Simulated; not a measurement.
GdP:

```
Gd P
1.0
     0.00000    2.86994    2.86994
     2.86994    0.00000    2.86994
     2.86994    2.86994    0.00000
Gd P
1 1
Direct
  0.00000 0.00000 0.00000
  0.50000 0.50000 0.50000
```

The cell comes from a database or a generator and needn't be the stable form of this composition.

Base run:

* Program: an electronic-structure code
* Functional: PBE
* Potentials or basis: built-in PAW
* Cutoff: 420 eV (not typed: the program's choice for these potentials)
* k mesh: 7 × 7 × 7
* Occupations: fermi-dirac, width 0.05 eV
* Spin: collinear spin, ferromagnetic start
* Starting moments: [8.8, 0.0] μB
* Fixed moment: 8.8 μB

Its results: pressure 2.1 GPa; site moments Gd +7.34; P +0.58 μB.

Q: The run is repeated on the same cell with these changes: fixed moment from 8.8 μB to 5.2 μB; moments at the start from [8.8, 0.0] to [5.2, 0.0]. What comes out?

A: Pressure -0.2 GPa; site moments Gd +6.30; P -0.56 μB.

Caveats: the total moment is fixed, so each spin has its own Fermi level; a cell with one magnetic atom can't hold antiferromagnetic order, which such compounds often take; the thresholds are loose for stress.

Time and hardware: of two timed runs behind this (PBE single point; inputs of 2 atoms), the shorter needed 1.9 s of wall time and the longer 2.4 s, on 2 threads of Intel Xeon Platinum 8259CL (Skylake/Cascade Lake). The hosts were shared with other jobs. The program was a development build.
